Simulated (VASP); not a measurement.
A run of VASP 6.6.1:

INCAR

```
SYSTEM = InGaN2
ALGO = Normal ; EDIFF = 1E-7
ENCUT = 520 ; GGA = PS
ISIF = 2 ; ISMEAR = -1
LASPH = .True. ; LCHARG = .False.
LREAL = .False. ; LWAVE = .False.
NBANDS = 26 ; NELM = 60
PREC = Accurate ; SIGMA = 0.05
```

Contents of KPOINTS:

```
k-points
0
Gamma
  9 9 5
  0 0 0
```

File POSCAR:

```
InGaN2
1.0
    3.3992882054      0.0000000000      0.0000000000
   -1.6996441027      2.9438699407      0.0000000000
    0.0000000000      0.0000000000      5.5516130000
In Ga N
1 1 2
Direct
   -0.0084050000     -0.0030090000      0.9955340000
    0.6661170000      0.3157530000      0.4912080000
    0.0137700000      0.0111880000      0.5995760000
    0.6709830000      0.3399610000      0.1460100000
```

Potentials or basis: VASP PAW PBE potentials, release 64 (In_d, Ga_d, N).

Launch:

```sh
$ cat potpaw_PBE.64/In_d/POTCAR potpaw_PBE.64/Ga_d/POTCAR potpaw_PBE.64/N/POTCAR > POTCAR
$ mpirun -np 1 vasp_std > vasp.out
```

Hardware: 1 thread of Intel(R) Xeon(R) 6975P-C (Granite Rapids) (shared host).

Task: Estimate the wall time of this run.

Result: Wall time 2 min on 1 thread of Intel(R) Xeon(R) 6975P-C (Granite Rapids), with other jobs on the host, peak memory 0.4 GiB. Counts: scf iterations 15, k points 203.
